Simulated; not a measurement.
Rb2Te: strain energy, fitted

Rb2Te, Fm-3m, a = 8.426 Å. The structure is a Materials Project entry; whether it is the stable form wasn't checked. The program: PBEsol, PAW, 420 eV, Γ-centred 6×6×4 mesh on 6 atoms, Gaussian smearing 0.02 eV; no spin polarisation. Series: uniaxial strain along c, with a, b and atoms relaxed; x is the strain in per cent. The axes a, b, c are those of the computed cell (5.958, 5.958, 8.426 Å), along [1 1 0], [-1 1 0], [0 0 1] of the cell named above. y is the free energy over the unstrained cell, V0 = 49.849 Å³/atom.

| x (%) | y (meV/atom) |
| --- | --- |
| -4.5 | 5.26 |
| -3.0 | ? |
| -1.5 | 0.61 |
| 0.0 | 0.00 |
| 1.5 | 0.50 |
| 3.0 | 2.13 |
| 4.5 | 4.90 |

**Question.** Fit y = c2 x² + c3 x³ to the other rows, turn c2 into a modulus, and predict the missing energy.

**Answer.** Least squares on the rows shown. y = 0.2501 x² − 0.002099 x³. In eV per unit strain² c2 is 2.501; this is Young's modulus along the axis (E = ½ Y V0 ε²): 2 × 2.501 × 160.2 / (49.849) = 16.1 GPa. With a term in x⁴ added, the coefficient of x² becomes 0.2386, 5 % less, which shows how far this figure hangs on the form. At x = -3.0 the fit asked for gives 2.31 meV/atom. The run gave 2.36 meV/atom, so the fit is 0.05 meV/atom too low, within twice the rms miss on the fitted rows (0.04 meV/atom).

Run times: 14 of the runs behind this (inputs of 6 atoms) took 23 to 75 s of wall time each (median 33 s), on one thread (processor not recorded). Of these: PBEsol single point, 23 s; PBEsol cell relaxation (6 runs), 26 to 55 s each. This isn't a like-for-like benchmark. The program was a development build.
